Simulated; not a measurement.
# SiO2 (P3_121): reference runs

Reference runs on SiO2: the cell as given and a disturbed copy.

Everything below comes from runs of the program. Logs are shortened: lines on timing, memory, paths and dates and some standing lists are left out, and cuts for length are marked.

## 1. Starting point

It takes space group P3_121 (No. 152, trigonal). The conventional cell has a = 4.915 Å, b = 4.915 Å, c = 5.431 Å, α = 90.00°, β = 90.00°, γ = 120.00°. Si (site symmetry 2) has 4 O at 1.61 to 1.62 Å as nearest neighbours. O (site symmetry 1) is surrounded by 2 Si at 1.61 to 1.62 Å.

The cell comes from a database or a generator and needn't be the stable form of this composition.

## 2. Single point, PBE

File input.yaml:

```yaml
crystal:
  lattice:
    - [4.9149661767, 0.0, 0.0]
    - [-2.4574830884, 4.2564855678, 0.0]
    - [0.0, 0.0, 5.43130114]
  atoms:
    - { symbol: Si, position: [0.46891141, 0.0, 0.3333333333] }
    - { symbol: Si, position: [0.0, 0.46891141, 0.6666666667] }
    - { symbol: Si, position: [0.53108859, 0.53108859, 0.0] }
    - { symbol: O, position: [0.85582882, 0.58660571, 0.8817756867] }
    - { symbol: O, position: [0.73077689, 0.14417118, 0.5484423533] }
    - { symbol: O, position: [0.41339429, 0.26922311, 0.21510902] }
    - { symbol: O, position: [0.14417118, 0.73077689, 0.4515576467] }
    - { symbol: O, position: [0.58660571, 0.85582882, 0.1182243133] }
    - { symbol: O, position: [0.26922311, 0.41339429, 0.78489098] }
hamiltonian:
  xc: pbe
  pseudopotentials: { kind: paw }
kpoints:
  mp_grid: { grid: [6, 6, 5] }
scf:
  occupations: { method: fermi_dirac, width: 0.05 }
output:
  forces: true
  stress: true
  eigenvalues: true
```

Potentials or basis: built-in PAW.

Launch:

```sh
dft run input.yaml --threads 4 --pin off --max-ram 11264MiB --backend cpu --events-out ev --progress --plain --runs-dir out
```

The program printed:

```text
Warning: RAYON_NUM_THREADS=4 ignored (pool sized by the plan → 4); use --threads N
Engine: dft, aarch64-unknown-linux-gnu
Pseudopotentials: kind: paw
Pseudopotential: Si, paw, valence charge 4, recommended cutoff 420 eV (normal), Si.paw
Pseudopotential: O, paw, valence charge 6, recommended cutoff 420 eV (normal), O.paw
Functional definition: PBE
  parameter kappa = 0.804
  parameter beta = 0.06672455060314922
  exchange = pbe_x(kappa = kappa, mu = beta*pi^2/3)
  correlation = pbe_c(beta = beta)
Crystal: 9 atoms, lattice volume = 113.625 Å³
Basis set: ecut = 420 eV, 2209 PW (Γ), exchange–correlation on 72×72×80 points (8 copies of the dense FFT grid, shifted against one another)
Bands: 33, of which v1, the nominal top of the filled ones, is band 24 counted from 1 (23 counted from 0)
Symmetry: 6 space group operations
Space group: P3121 (ITA 152), of the structure as read, at distance tolerance 4.8e-5 Å
k-points: 27 of 180 (time reversal used)
Non-local potential: Si, projectors of the file, l = 0: 2, l = 1: 2, l = 2: 2
Non-local potential: O, projectors of the file, l = 0: 2, l = 1: 2, l = 2: 1
PAW form: soft (Blöchl's): semilocal exchange-correlation on the pseudo side does not see the compensation charge
PAW one-centre angular grid: Si, 110 points (default); XC on 64 Gauss nodes
PAW one-centre angular grid: O, 110 points (default); XC on 64 Gauss nodes
Initial density: superposition of atomic densities (neutral atoms: chi_scale 0, normalization atom), corrected by the library's trained network
Initial wavefunctions: pseudopotential atomic-orbital guess
Functional: x = pbe(κ = 0.804, μ = 0.2195149727645171), c = pbe(β = 0.06672455060314922)
SCF iter   1: F=—  HF=-5322.149591 eV  |F-HF|=—  |Δ(HF+E_count)|=         —  Δρ=1.31e-3  dr2=1.01e-3  ethr=1.77e-3  ⟨swp⟩=6.9  Hψ=4914  notcnv=0  defer=22
preconditioner: auto → Resta (q_TF=auto, 2.363 Å⁻¹)  ε∞=3.0  [insulator: Δε(μ)=5.943 eV  Ē_g=16.961 eV  σ=0.050 eV  W_gap=1.00  n_scr=22 (ndim 8)  ℏωp=24.1 eV  f_vac=0.113  D(μ)=0.00/eV (n_scr^D=0)  ε∞_Penn≈3.0]
SCF iter   2: F=—  HF=-5322.151719 eV  |F-HF|=—  |Δ(HF+E_count)|=   2.13e-3  Δρ=5.73e-4  dr2=1.25e-4  ethr=2.10e-6  ⟨swp⟩=2.6  Hψ=1837  notcnv=0  defer=41
SCF iter   3: F=—  HF=-5322.152195 eV  |F-HF|=—  |Δ(HF+E_count)|=   4.76e-4  Δρ=2.19e-4  dr2=2.78e-5  ethr=2.60e-7  ⟨swp⟩=2.0  Hψ=1237  notcnv=0  defer=20
automatic band count: iteration 3 solves 32 bands in place of 33: the levels show a gap, and the empty bands left out lie too high to hold charge; the band table lists the bands solved (type scf.n_extra_bands for more)
SCF iter   4: F=—  HF=-5322.152265 eV  |F-HF|=—  |Δ(HF+E_count)|=   7.00e-5  Δρ=3.92e-5  dr2=1.33e-6  ethr=5.80e-8  ⟨swp⟩=2.1  Hψ=1438  notcnv=0  defer=20
SCF iter   5: F=—  HF=-5322.152268 eV  |F-HF|=—  |Δ(HF+E_count)|=   2.63e-6  Δρ=1.10e-5  dr2=1.72e-7  ethr=2.77e-9  ⟨swp⟩=2.4  Hψ=1402  notcnv=0  defer=20
SCF iter   6: F=-5322.152268 eV  HF=-5322.152268 eV  |F-HF|=1.31e-8  |Δ(HF+E_count)|=   4.60e-7  Δρ=2.33e-6  dr2=5.00e-9  ethr=2.08e-10  ⟨swp⟩=9.4  Hψ=3951  notcnv=0
SCF 1 converged in 6 iterations: F = -5322.152268 eV  dr2 = 5.00e-9
SCF converged after 6 iterations
Free energy (F): -5322.152268 eV
Harris-Foulkes:  -5322.152268 eV  (|F-HF|=1.31e-8)
Internal energy: -5322.152268 eV  (E = F + TS)
E sigma→0 (E₀):  -5322.152268 eV
Fermi energy:    5.558935 eV
--- Per-component energies (eV) ---
  E_band       = -206.186759
  E_kinetic    = 1209.511557
  E_local      = -2953.242077  (includes V_loc(G=0)·N_el)
  E_nonlocal   = 361.063233
  E_hartree    = 1059.326312
  E_xc         = -613.376930
  E_vxc        = -712.044686  (∫ρ·V_xc dr)
  E_paw        = -2494.068467  (= ΣΔE_a)
  E_vpaw       = -230.143614  (= ΣTr[D̂ρ^β])
  E_aug_tail   = 0.015639  (compensation charges beyond the density's cutoff)
  E_ewald      = -1891.381536
  E_smearing   = -0.000000  (= −TS)
  E_closure    = 0.000000  (closes the sum)
  Σ components = -5322.152268   (vs F -5322.152268, Δ=0.00e0)
--- Forces (eV/Å), atoms counted from 1 ---
  atom   1  Si     0.02126046     0.00000000     0.00000000
  atom   2  Si    -0.01063023     0.01841210    -0.00000000
  atom   3  Si    -0.01063023    -0.01841210     0.00000000
  atom   4  O      0.10214399     0.22661345     0.13872077
  atom   5  O      0.14518101    -0.20176601     0.13872077
  atom   6  O     -0.24732500    -0.02484743     0.13872077
  atom   7  O     -0.24732500     0.02484743    -0.13872077
  atom   8  O      0.14518101     0.20176601    -0.13872077
  atom   9  O      0.10214399    -0.22661345    -0.13872077
  max |Σ_I F_I| component: 1.11e-16 eV/Å
--- Stress (GPa, compression-positive) ---
        5.578800       0.000000       0.000000
        0.000000       5.578800      -0.000000
        0.000000      -0.000000       5.373482
  P = ⅓ Tr σ = 5.5104 GPa (55.104 kbar)
--- Band table (eV; the first three rows and the last of 27) ---
  k-point 0: bands = ["-16.8836", "-15.3702", "-15.3702", "-14.7174", "-14.6906", "-14.6906", "-5.6992", "-5.6992", "-2.8926", "-2.8486", "-2.6804", "-2.6804", "-0.4159", "-0.4159", "-0.1646", "0.0660", "1.0378", "1.0378", "1.0632", "1.5009", "1.5009", "1.8102", "2.1993", "2.1993", "8.4470", "11.7847", "11.7847", "12.2502", "12.2502", "13.4532", "14.1455", "14.7002"]
  k-point 1: bands = ["-16.8060", "-15.8110", "-14.9943", "-14.7168", "-14.7023", "-14.6778", "-6.3609", "-4.8825", "-3.0475", "-2.9195", "-2.8878", "-2.3802", "-0.5013", "-0.2278", "-0.1144", "0.1990", "0.8525", "0.9621", "1.0264", "1.1384", "1.4832", "1.9095", "2.2389", "2.3814", "8.8403", "11.6100", "11.8175", "11.8632", "12.5811", "13.4229", "13.6961", "14.7480"]
  k-point 2: bands = ["-16.5816", "-16.2355", "-14.7733", "-14.7146", "-14.7103", "-14.6692", "-6.7337", "-4.0721", "-3.4299", "-3.0373", "-3.0102", "-2.1441", "-0.3483", "-0.1308", "-0.0786", "0.4169", "0.6119", "0.6854", "0.8175", "0.9958", "1.3346", "2.1524", "2.3749", "2.3899", "9.8168", "10.9630", "11.5899", "11.8798", "12.5902", "13.0656", "13.9147", "14.2912"]
  k-point 26: bands = ["-16.2942", "-15.7811", "-15.5654", "-14.8059", "-14.7658", "-14.7365", "-5.3892", "-4.9048", "-4.0050", "-2.7016", "-2.4604", "-2.4374", "-0.7404", "-0.3007", "-0.2761", "0.5385", "0.5679", "0.6056", "1.4356", "1.4363", "1.6086", "1.8331", "1.8780", "2.0710", "11.3902", "12.0694", "12.2382", "12.5404", "12.6772", "12.7461", "13.4849", "13.5974"]
```

Wall time 2.4 s (4 threads of Arm Neoverse V1, shared host); peak memory 0.39 GiB.

Results:

* Free energy: -5322.1523 eV
* Pressure: 5.5 GPa
* Largest force: 0.285 eV/Å
* Band gap on the k mesh: 5.95 eV, indirect (least direct gap 6.25 eV)

Forces in eV/Å, atoms in the order of the input:
```
Si   0.021  0.000  0.000
Si  -0.011  0.018  0.000
Si  -0.011 -0.018  0.000
O    0.102  0.227  0.139
O    0.145 -0.202  0.139
O   -0.247 -0.025  0.139
O   -0.247  0.025 -0.139
O    0.145  0.202 -0.139
O    0.102 -0.227 -0.139
```

Stress tensor (GPa, compression positive):
```
5.58 0.00 0.00
0.00 5.58 0.00
0.00 0.00 5.37
```

Caveat: odd divisions of the mesh miss points on the zone boundary, where band edges often lie, so the gap on the mesh can be too wide; the pressure holds a Pulay correction of +0.6 GPa for the finite cutoff. As with any semilocal functional, this PBE gap is likely too small.

## 3. Single point, PBE (atoms moved at random, drawn with an rms of 0.05 Å)

File input.yaml:

```yaml
crystal:
  lattice:
    - [4.9149661767, 0.0, 0.0]
    - [-2.4574830884, 4.2564855678, 0.0]
    - [0.0, 0.0, 5.43130114]
  atoms:
    - { symbol: Si, position: [0.47258, 0.005401, 0.332549] }
    - { symbol: Si, position: [-0.001627, 0.471035, 0.664302] }
    - { symbol: Si, position: [0.527787, 0.536886, 0.002755] }
    - { symbol: O, position: [0.857533, 0.606563, 0.885378] }
    - { symbol: O, position: [0.730657, 0.146489, 0.547029] }
    - { symbol: O, position: [0.402593, 0.264281, 0.215079] }
    - { symbol: O, position: [0.149731, 0.723009, 0.444939] }
    - { symbol: O, position: [0.583754, 0.852764, 0.120726] }
    - { symbol: O, position: [0.265342, 0.40471, 0.78643] }
hamiltonian:
  xc: pbe
  pseudopotentials: { kind: paw }
kpoints:
  mp_grid: { grid: [6, 6, 5] }
scf:
  occupations: { method: fermi_dirac, width: 0.05 }
output:
  forces: true
  stress: true
  eigenvalues: true
```

Potentials or basis: built-in PAW.

Launch:

```sh
dft run input.yaml --threads 4 --pin off --max-ram 11264MiB --backend cpu --events-out ev --progress --plain --runs-dir out
```

The program printed:

```text
Warning: RAYON_NUM_THREADS=4 ignored (pool sized by the plan → 4); use --threads N
[... 4 set-up lines as earlier in the session ...]
[... 58 lines left out ...]
  atom   8  O     -0.23973622     1.40984902     0.22873007
  atom   9  O     -0.82034626     0.13139093    -0.34174108
  max |Σ_I F_I| component: 3.78e-5 eV/Å
--- Stress (GPa, compression-positive) ---
        3.773387       0.530382       0.796952
        0.530386       7.016821       0.800555
        0.796954       0.800540       4.025789
  P = ⅓ Tr σ = 4.9387 GPa (49.387 kbar)
--- Band table (eV; the first three rows and the last of 92) ---
  k-point 0: bands = ["-16.8831", "-15.4917", "-15.2109", "-14.7956", "-14.7507", "-14.4622", "-5.8094", "-5.5008", "-2.9192", "-2.8128", "-2.7318", "-2.4802", "-0.4828", "-0.3070", "-0.1948", "0.0885", "1.0322", "1.0771", "1.1061", "1.4846", "1.5104", "1.8085", "2.1513", "2.2493", "8.3828", "11.6133", "11.8193", "12.1400", "12.3512", "13.5850", "13.8859", "14.6958"]
  k-point 1: bands = ["-16.8095", "-15.8033", "-14.9827", "-14.7832", "-14.7392", "-14.4617", "-6.3345", "-4.8230", "-3.0245", "-2.8933", "-2.8832", "-2.2653", "-0.5078", "-0.1931", "-0.1310", "0.2181", "0.8626", "0.9659", "1.0559", "1.1690", "1.4732", "1.8979", "2.2250", "2.4054", "8.7763", "11.5430", "11.7752", "11.8118", "12.5939", "13.4354", "13.6977", "14.5574"]
  k-point 2: bands = ["-16.6115", "-16.1889", "-14.8676", "-14.7632", "-14.6643", "-14.4605", "-6.7021", "-4.0385", "-3.3317", "-3.0566", "-3.0038", "-2.0246", "-0.3725", "-0.1218", "-0.0329", "0.4087", "0.6009", "0.6807", "0.8331", "1.0705", "1.3101", "2.1271", "2.3170", "2.4753", "9.7493", "10.9052", "11.5284", "11.8547", "12.5948", "13.1037", "13.8458", "14.2273"]
  k-point 91: bands = ["-16.4102", "-15.8856", "-15.2831", "-14.8526", "-14.7154", "-14.6329", "-5.7777", "-4.6363", "-3.7616", "-2.8459", "-2.3612", "-2.3179", "-0.7028", "-0.6612", "0.0643", "0.3109", "0.5362", "0.9961", "1.2863", "1.4291", "1.6066", "1.8434", "1.9454", "2.2665", "11.1668", "11.6494", "12.0071", "12.4356", "12.6740", "12.8654", "13.0455", "13.5192"]
```

It took 8 s on 4 threads of Arm Neoverse V1, shared host; peak memory 0.53 GiB.

Results:

- Free energy: -5322.0210 eV
- Pressure: 4.9 GPa
- Largest force: 1.970 eV/Å
- Band gap on the k mesh: 5.83 eV, indirect (least direct gap 6.13 eV)

Forces on the atoms (eV/Å):
```
Si  -0.552 -0.421 -0.157
Si   0.038  0.499  1.509
Si   0.435 -1.521 -0.423
O    1.429 -0.579 -1.225
O    0.182 -0.094  0.469
O   -0.047  0.393 -0.114
O   -0.425  0.182  0.053
O   -0.240  1.410  0.229
O   -0.820  0.131 -0.342
```

Stress tensor (GPa, compression positive):
```
3.77 0.53 0.80
0.53 7.02 0.80
0.80 0.80 4.03
```

Levels at points of the mesh, in eV from the valence-band top:
```csv
k point,band 22,band 23,band 24,band 25,band 26,band 27
"(0.00, 0.00, 0.00)",-0.75,-0.40,-0.30,5.83,9.06,9.27
"(0.00, -0.50, 0.00)",-0.75,-0.39,0.00,7.98,8.84,9.46
"(-0.50, 0.00, 0.00)",-0.81,-0.29,-0.10,8.08,8.72,9.47
"(-0.50, -0.50, 0.00)",-0.80,-0.24,-0.14,8.08,8.90,9.55
```

Caveat: odd divisions of the mesh miss points on the zone boundary, where band edges often lie, so the gap on the mesh can be too wide; the pressure holds a Pulay correction of +0.6 GPa for the finite cutoff.
